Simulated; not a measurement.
## Al$_{2}$GaN$_{3}$ and its substituted relatives

Method: DFT PBEsol, scalar-relativistic, plane waves, PAW. (420 eV cutoff, 8×8×4 k-mesh, Gaussian smearing of 0.02 eV, no spin polarisation)

The relaxed crystal:

```
CELL_PARAMETERS angstrom
5.74321 -1.56788 0.00091
5.74321 1.56788 0.00091
-1.89621 0.00000 7.17535
ATOMIC_POSITIONS crystal
Al 0.94421 0.94421 0.38923
Al 0.88893 0.88893 0.77670
Al 0.22314 0.22314 0.44451
Al 0.55405 0.55405 0.11303
Ga 0.27708 0.27708 0.05762
Ga 0.60965 0.60965 0.72179
N 0.14761 0.14761 0.18500
N 0.48165 0.48165 0.85245
N 0.81833 0.81833 0.51506
N 0.76440 0.76440 0.90172
N 0.09530 0.09530 0.56471
N 0.43101 0.43101 0.24298
```

Each substitution replaces an element on all its sites; cell and atoms are then relaxed within the symmetry of the start. The crystals needn't be the stable forms of their compositions. Lengths are those of the primitive cell. Mesh and smearing follow each crystal's size and gap, and all runs are without spin polarisation.

Spin-orbit coupling is left out, which matters for the bands and energies of heavy elements.

(1) Give the relaxed structure after Ga→B.

(2) Give the relaxed structure after Al→Sb.

## Answers

(1)
```
CELL_PARAMETERS angstrom
5.38353 -1.46965 -0.02095
5.38353 1.46965 -0.02095
-1.80471 0.00000 6.76261
ATOMIC_POSITIONS crystal
Al 0.94153 0.94153 0.38402
Al 0.88778 0.88778 0.78282
Al 0.21992 0.21992 0.45158
Al 0.56169 0.56169 0.09981
B 0.27171 0.27171 0.05825
B 0.61060 0.61060 0.73998
N 0.16517 0.16517 0.17530
N 0.49560 0.49560 0.83415
N 0.81762 0.81762 0.51742
N 0.74976 0.74976 0.91359
N 0.09856 0.09856 0.60134
N 0.41543 0.41543 0.20656
```
It takes space group Cm (No. 8, monoclinic). Conventional cell: a = 10.767 Å, b = 2.939 Å, c = 6.999 Å, α = 90.00°, β = 105.17°, γ = 90.00°. Al (site symmetry m) is surrounded by 4 N at 1.82 to 1.96 Å. Al (site symmetry m) has 4 N at 1.81 to 1.94 Å as nearest neighbours. Around Al (site symmetry m) lie 4 N at 1.80 to 1.88 Å. Al (site symmetry m) has 4 N at 1.81 to 1.91 Å as nearest neighbours. B (site symmetry m) is surrounded by 4 N at 1.57 to 1.77 Å. B (site symmetry m) has 4 N at 1.55 to 1.75 Å as nearest neighbours. N (site symmetry m) has 1 B at 1.57 Å as nearest neighbours. N (site symmetry m) has 1 B at 1.55 Å as nearest neighbours.

(2)
```
CELL_PARAMETERS angstrom
7.13671 -1.60721 1.06106
7.13671 1.60721 1.06106
-0.94865 0.00000 8.93941
ATOMIC_POSITIONS crystal
Sb 0.84633 0.84633 0.36504
Sb 0.94985 0.94985 0.81138
Sb 0.13040 0.13040 0.48284
Sb 0.57780 0.57780 0.11646
Ga 0.28918 0.28918 0.04233
Ga 0.72003 0.72003 0.77610
N 0.15610 0.15610 0.03815
N 0.50088 0.50088 0.92163
N 0.70038 0.70038 0.38659
N 0.81479 0.81479 0.92135
N 0.19911 0.19911 0.67944
N 0.35050 0.35050 0.22350
```
Symmetry: Cm, No. 8, monoclinic system. Conventional cell: a = 14.430 Å, b = 3.214 Å, c = 8.990 Å, α = 90.00°, β = 92.40°, γ = 90.00°. Around Sb (site symmetry m) lie 3 N at 2.05 to 2.11 Å. Around Sb (site symmetry m) lie 3 N at 2.04 to 2.15 Å. Sb (site symmetry m) is surrounded by 3 N at 2.06 to 2.07 Å. Around Sb (site symmetry m) lie 3 N at 2.07 to 2.11 Å. Around Ga (site symmetry m) lie 4 N at 1.89 to 1.97 Å. Ga (site symmetry m) is surrounded by 3 N at 1.86 to 1.93 Å. N (site symmetry m) is surrounded by 1 Ga at 1.92 Å and 2 Sb at 2.07 Å. Around N (site symmetry m) lie 3 Sb at 2.04 to 2.11 Å.

Cost: 6 of the runs behind this (inputs of 12 atoms) took 18 s to 15 min of wall time each (median 83 s), on 2 threads of various AMD EPYC, Arm Neoverse and Intel Xeon processors. Launch command: `dft run input.yaml --threads 2 --pin off --max-ram 5120MiB --backend cpu --events-out ev --progress --plain --runs-dir out`. The hosts were shared, so the times are rough. The program was a development build.
